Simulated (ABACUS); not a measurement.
# HfS2 under changes of volume

One of the cells (23.157 Å³/atom); the others are scaled copies at fixed shape and fractional positions:

```
CELL_PARAMETERS angstrom
3.63966 0.00000 0.00000
-1.81983 3.15204 0.00000
0.00000 0.00000 6.05556
ATOMIC_POSITIONS crystal
Hf 0.00000 0.00000 0.00000
S 0.33333 0.66667 0.23605
S 0.66667 0.33333 0.76395
```

The cell is a database's computed one.

| Quantity | Value |
| --- | --- |
| Program | ABACUS 3.10.1 |
| Functional | PBE |
| Potentials or basis | PseudoDojo NC SR 0.4.1 PBE standard |
| Cutoff | 789 eV |
| Density cutoff | 3157 eV |
| Basis | plane waves |
| k mesh | 8 × 8 × 5 |
| Occupations | fermi-dirac, width 0.05 eV |
| Spin | no spin polarisation |

```csv
volume (Å³/atom),energy over the lowest point (meV/atom),pressure (GPa),gap on the mesh (eV),largest force (eV/Å)
21.768,45.50,8.6,1.16,1.022
22.231,24.36,6.1,1.18,0.726
22.694,?,?,?,?
23.157,2.24,1.7,1.23,0.195
23.620,0.00,-0.2,1.25,0.044
24.084,2.91,-1.8,1.26,0.265
24.547,10.48,-3.4,1.28,0.473
```

Task: What does the run at 22.694 Å³/atom give?

Result: Energy over the lowest point 10.16 meV/atom; pressure 3.8 GPa; gap on the mesh 1.21 eV; largest force 0.450 eV/Å.

Worked out: A Birch-Murnaghan fit of order 3 (a polynomial in V^(-2/3)) to the other rows has its minimum at 23.58 Å³/atom with B0 = V·E''(V) = 91 GPa and B' = 4.1 at fixed shape and positions, which overstates the stiffness. It gives 10.16 meV/atom at 22.694 Å³/atom, against the run's 10.16, and -dE/dV = 3.8 GPa, against 3.8. A straight line through the other rows of the gap, of slope 1.01 eV per unit of ln V, gives 1.20 eV, against the run's 1.21.

Energies are extrapolated to zero smearing.

Caveats: spin-orbit coupling is left out, which moves the levels of the heavy elements; an odd mesh through Γ misses points on the zone boundary, where band edges often lie; this functional lacks dispersion, which binds the layers, so the pressure and a relaxed spacing across them are unreliable; forces of over 1 eV/Å show positions far from the minimum, so gaps and moduli don't describe the material at rest (some runs).

Timing: 7 timed runs behind this (PBE equation of state; inputs of 3 atoms) needed 21 to 27 s of wall time each (median 22 s), on 4 MPI ranks of Intel Xeon Platinum 8259CL (Skylake/Cascade Lake). Launch command: `OMP_NUM_THREADS=1 mpirun -np 4 abacus > log`. The hosts were shared with other jobs.
